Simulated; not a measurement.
# KNi2S2 (I4/mmm): further runs, part 2 of 2

### Step 4. Relaxation of cell and atoms, PBEsol, collinear spin, ferromagnetic start, target pressure 20 GPa, at which the enthalpy is minimised

File input.yaml:

```yaml
crystal:
  lattice:
    - [-1.8955, 1.8955, 6.4145]
    - [1.8955, -1.8955, 6.4145]
    - [1.8955, 1.8955, -6.4145]
  atoms:
    - { symbol: Ni, position: [0.25, 0.75, 0.5], spin: 1.0 }
    - { symbol: Ni, position: [0.75, 0.25, 0.5], spin: 1.0 }
    - { symbol: K, position: [0.0, 0.0, 0.0] }
    - { symbol: S, position: [0.64, 0.64, 0.0] }
    - { symbol: S, position: [0.36, 0.36, 0.0] }
hamiltonian:
  xc: pbesol
  pseudopotentials: { kind: paw }
magnetization:
  spin_polarized: true
kpoints:
  mp_grid: { grid: [10, 10, 10] }
scf:
  occupations: { method: fermi_dirac, width: 0.05 }
output:
  forces: true
  stress: true
  eigenvalues: true
relax:
  f_tol: 0.01
  max_steps: 40
  cell: { stress_tol: 0.05, p_target: 20.0 }
```

Potentials or basis: built-in PAW.

Run with:

```sh
$ dft run input.yaml --threads 2 --pin off --max-ram 5632MiB --backend cpu --events-out ev --progress --plain --runs-dir out
```

The log of the run:

```text
Warning: RAYON_NUM_THREADS=2 ignored (pool sized by the plan → 2); use --threads N
basis.fft_grid_basis auto: the FFT boxes are laid along the combinations [[1, 0, 1], [0, 1, 1], [0, 0, 1]] of the cell's own vectors, 3.791, 3.791 and 6.952 Å long. The dense box has 27×27×48 points. Along the cell's own vectors, as sized, it would have 48×48×48, 3.16 times as many. Of the 16 symmetry operations that the crystal satisfies within crystal.symmetry.tolerance (time reversal apart; of a slab, those that keep its plane) the dense box along the cell's own vectors carries 16, and the one as laid loses 12 of those. basis.fft_grid_basis: typed keeps the cell's own vectors: state it where this run's energies or levels are differenced outside the engine with another run's, or held beside a run that keeps those vectors.
Engine: dft, aarch64-unknown-linux-gnu
Pseudopotentials: kind: paw
Pseudopotential: Ni, paw, valence charge 18, recommended cutoff 420 eV (normal), Ni.paw
Pseudopotential: K, paw, valence charge 9, recommended cutoff 420 eV (normal), K.paw
Pseudopotential: S, paw, valence charge 6, recommended cutoff 420 eV (normal), S.paw
Functional definition: PBEsol
  exchange = pbesol_x
  correlation = pbesol_c
Crystal: 5 atoms, lattice volume = 92.187 Å³
Basis set: ecut = 420 eV, 1817 PW (Γ), FFT grids on a1+a3, a2+a3, a3, exchange–correlation on 54×54×96 points (8 copies of the dense FFT grid, shifted against one another)
[... 215 lines left out ...]
  k-point 1 ↑: bands = ["-89.9443", "-89.9272", "-50.5602", "-50.5442", "-50.5413", "-50.5333", "-50.4596", "-50.4486", "-16.4238", "-2.3521", "-1.3139", "-0.0232", "0.0776", "0.5434", "6.0580", "7.6257", "7.9428", "8.2125", "8.2446", "8.6239", "9.5583", "11.1176", "11.1508", "11.7687", "11.8421", "11.8486", "12.8324", "13.7197", "13.8624", "14.7629", "16.5982", "17.1892", "18.4693", "18.6759", "20.5097", "20.7478"]
  k-point 2 ↑: bands = ["-89.9419", "-89.9295", "-50.5575", "-50.5473", "-50.5439", "-50.5077", "-50.4861", "-50.4463", "-16.3950", "-2.2066", "-1.0501", "-0.1610", "0.1870", "0.2794", "6.3241", "7.2777", "7.4650", "8.0714", "8.4263", "8.7081", "9.7929", "10.9882", "11.0363", "11.3777", "11.4883", "11.5160", "12.9211", "13.0714", "13.4320", "14.2850", "17.8646", "18.2562", "19.1536", "19.5562", "19.8861", "20.0034"]
  k-point 101 ↓: bands = ["-89.9452", "-89.9263", "-50.5612", "-50.5431", "-50.5431", "-50.5404", "-50.4494", "-50.4494", "-16.4333", "-2.5790", "-1.1473", "0.0327", "0.0327", "0.4620", "6.6485", "7.7204", "7.8191", "7.8191", "8.6094", "8.6094", "9.4532", "11.0370", "11.9064", "12.0389", "12.1435", "12.1435", "12.2937", "12.7359", "14.5069", "14.5069", "16.1012", "16.9158", "18.5580", "18.7843", "19.6964", "19.6964"]
--- Relaxed structure (7 steps of the walk, 7 accepted, 1 SCFs on fresh bases) ---
  F+E_penalty+E_count = -14898.24676453 eV   max|allowed force component| = 2.555e-3 eV/Å   (the final SCF, on the basis selected at the relaxed cell)
  cell:  # Å, volume = 68.8012 Å³
    - [-1.791820628418567, 1.791820628418567, 5.3573095209258605]
    - [1.791820628418567, -1.791820628418567, 5.3573095209258605]
    - [1.791820628418567, 1.791820628418567, -5.3573095209258605]
  atoms:
    - { symbol: Ni, position: [0.25000000000000006, 0.75, 0.5] }
    - { symbol: Ni, position: [0.75, 0.25000000000000006, 0.5] }
    - { symbol: K, position: [-4.428419505670003e-19, -4.428419505669998e-19, 3.142424149030174e-34] }
    - { symbol: S, position: [0.6375006480484243, 0.6375006480484243, -2.87410136658683e-35] }
    - { symbol: S, position: [0.36249935195157573, 0.36249935195157573, -2.160323589310305e-34] }
```

It took 4.2 min on 2 threads of Arm Neoverse V1, shared host; peak memory 0.74 GiB.

Results:

```yaml
Free_energy: -14898.2468 eV
Relaxed_volume: 13.76 Å³/atom
Relaxed_cell: a = 5.926 Å, b = 5.926 Å, c = 5.926 Å, α = 144.80°, β = 144.80°, γ = 50.63°
Space_group_after_relaxing_to_0.05_Å: I4/mmm (No. 139)
Energy_change_on_relaxing_the_enthalpy_is_what_falls: +84.8 meV/atom
Ionic_steps: 8
Pressure_after_relaxing: 20.0 GPa
Band_gap_on_the_k_mesh: none (metal or under the smearing width)
Net_moment: 0.00 μB per cell
Absolute_moment: 0.00 μB per cell
```

Forces on the atoms (eV/Å):
```
Ni   0.000  0.000  0.000
Ni   0.000  0.000  0.000
K    0.000  0.000  0.000
S    0.000  0.000  0.003
S    0.000  0.000 -0.003
```

The path:
| step | energy change (eV) | largest force (eV/Å) | volume (Å³) |
| --- | --- | --- | --- |
| 1 | 0.0000 | 1.5630 | 92.19 |
| 2 | -0.1548 | 1.2076 | 79.65 |
| 3 | 0.4999 | 0.0970 | 69.03 |
| 4 | 0.4857 | 0.3031 | 68.54 |
| 5 | 0.4360 | 0.1449 | 68.69 |
| 6 | 0.4066 | 0.0029 | 68.91 |
| 7 | 0.4203 | 0.0032 | 68.80 |
| 8 | 0.4242 | 0.0026 | 68.80 |

Final structure:
```yaml
crystal:
  lattice:
    - [-1.79182, 1.79182, 5.35731]
    - [1.79182, -1.79182, 5.35731]
    - [1.79182, 1.79182, -5.35731]
  atoms:
    - { symbol: Ni, position: [0.25000, 0.75000, 0.50000] }
    - { symbol: Ni, position: [0.75000, 0.25000, 0.50000] }
    - { symbol: K, position: [0.00000, 0.00000, 0.00000] }
    - { symbol: S, position: [0.63750, 0.63750, 0.00000] }
    - { symbol: S, position: [0.36250, 0.36250, 0.00000] }
```

Caveat: the volume moved by over 15 %; the plane-wave basis is chosen anew once the cell has moved, so the energies of steps on either side of that aren't comparable; the PAW data sets come from PBE, with cores solved anew for the run's functional, which leaves a small shift of forces and pressure; the starting moments weren't kept.

### Step 5. Relaxation of cell and atoms, PBEsol, collinear spin, ferromagnetic start, target pressure 30 GPa, at which the enthalpy is minimised

input.yaml: that of step 4 with these lines changed.

```diff
@@ -24,2 +24,6 @@
   eigenvalues: true
+  write_density: true
+  write_potential: true
+  elf: true
+  volumetric_format: npy
 relax:
@@ -27,2 +31,2 @@
   max_steps: 40
-  cell: { stress_tol: 0.05, p_target: 20.0 }
+  cell: { stress_tol: 0.05, p_target: 30.0 }
```

Run with:

```sh
$ dft run input.yaml --threads 2 --pin off --max-ram 5632MiB --backend cpu --events-out ev --progress --plain --runs-dir out
```

It took 5.6 min on 2 threads of Arm Neoverse V1, shared host; peak memory 0.75 GiB.

The run converged. Its results:

```yaml
Free_energy: -14897.5956 eV
Relaxed_volume: 12.92 Å³/atom
Relaxed_cell: a = 5.718 Å, b = 5.718 Å, c = 5.718 Å, α = 143.89°, β = 143.89°, γ = 52.00°
Space_group_after_relaxing_to_0.05_Å: I4/mmm (No. 139)
Energy_change_on_relaxing_the_enthalpy_is_what_falls: +215.1 meV/atom
Ionic_steps: 9
Pressure_after_relaxing: 30.0 GPa
Largest_force_after_relaxing: 0.006 eV/Å
Band_gap_on_the_k_mesh: none (metal or under the smearing width)
Net_moment: 0.00 μB per cell
Absolute_moment: 0.00 μB per cell
```

Forces on the atoms (eV/Å):
```
Ni   0.000  0.000  0.000
Ni   0.000  0.000  0.000
K    0.000  0.000  0.000
S    0.000  0.000 -0.006
S    0.000  0.000  0.006
```

Step by step:
| step | energy change (eV) | largest force (eV/Å) | volume (Å³) |
| --- | --- | --- | --- |
| 1 | 0.0000 | 1.5630 | 92.19 |
| 2 | -0.1676 | 1.1321 | 79.52 |
| 3 | 0.5538 | 0.0308 | 68.68 |
| 4 | 1.1216 | 0.0227 | 64.72 |
| 5 | 1.1749 | 0.0717 | 64.12 |
| 6 | 1.0992 | 0.0191 | 64.44 |
| 7 | 1.0676 | 0.0100 | 64.61 |
| 8 | 1.0709 | 0.0056 | 64.59 |
| 9 | 1.0753 | 0.0063 | 64.59 |

Final structure:
```yaml
crystal:
  lattice:
    - [-1.77249, 1.77249, 5.13968]
    - [1.77249, -1.77249, 5.13968]
    - [1.77249, 1.77249, -5.13968]
  atoms:
    - { symbol: Ni, position: [0.25000, 0.75000, 0.50000] }
    - { symbol: Ni, position: [0.75000, 0.25000, 0.50000] }
    - { symbol: K, position: [0.00000, 0.00000, 0.00000] }
    - { symbol: S, position: [0.63375, 0.63375, 0.00000] }
    - { symbol: S, position: [0.36625, 0.36625, 0.00000] }
```

Levels at points of the mesh, in eV from the Fermi level:
Spin up:
```csv
k point,band 26,band 27,band 28,band 29,band 30,band 31
"(0.00, 0.00, 0.00)",-1.35,-0.62,0.83,0.83,1.98,2.03
"(0.00, 0.00, -0.50)",-1.93,-1.93,-1.80,-0.44,-0.41,4.54
"(0.00, -0.50, 0.00)",-2.10,-0.18,-0.13,0.21,0.63,3.87
"(-0.50, -0.50, -0.50)",-1.24,-0.85,-0.62,1.29,1.29,2.58
```
Spin down:
| k point | band 25 | band 26 | band 27 | band 28 | band 29 | band 30 | band 31 | band 32 |
| --- | --- | --- | --- | --- | --- | --- | --- | --- |
| (0.00, 0.00, 0.00) | -1.35 | -1.35 | -0.62 | 0.83 | 0.83 | 1.98 | 2.03 | 3.64 |
| (0.00, 0.00, -0.50) | -1.96 | -1.93 | -1.93 | -1.80 | -0.44 | -0.41 | 4.54 | 5.35 |
| (0.00, -0.50, 0.00) | -2.43 | -2.10 | -0.18 | -0.13 | 0.21 | 0.63 | 3.87 | 4.64 |
| (-0.50, -0.50, -0.50) | -1.24 | -1.24 | -0.85 | -0.62 | 1.29 | 1.29 | 2.58 | 3.76 |

Caveat: the volume moved by over 15 %; the plane-wave basis is chosen anew once the cell has moved, so the energies of steps on either side of that aren't comparable; the PAW data sets come from PBE, with cores solved anew for the run's functional, which leaves a small shift of forces and pressure; the starting moments weren't kept. With open d or f shells a metallic result of PBEsol can be an artefact of self-interaction; +U or a hybrid may open a gap.

### Step 6. Summary

| cell | target pressure (GPa) | gap on the mesh (eV) | pressure (GPa) | moment (μB) | largest force (eV/Å) |
| --- | --- | --- | --- | --- | --- |
| relaxed to 5 GPa | 5 | none | 5.0 | 0.00 | 0.01 |
| relaxed to 10 GPa | 10 | none | 10.0 | 0.00 | 0.01 |
| relaxed to 20 GPa | 20 | none | 20.0 | 0.00 | - |
| relaxed to 30 GPa | 30 | none | 30.0 | 0.00 | 0.01 |

Alike in all rows: task relaxation of cell and atoms; level PBEsol; potentials or basis built-in PAW; spin collinear, ferromagnetic start; k mesh 10 × 10 × 10; cutoff (eV) 420; smearing fermi-dirac 0.05 eV.

Caveats: the plane-wave basis is chosen anew once the cell has moved, so the energies of steps on either side of that aren't comparable; the PAW data sets come from PBE, with cores solved anew for the run's functional, which leaves a small shift of forces and pressure; the starting moments weren't kept; the volume moved by over 15 % (some runs).

Absolute energies hang on the potentials; compare differences alone.
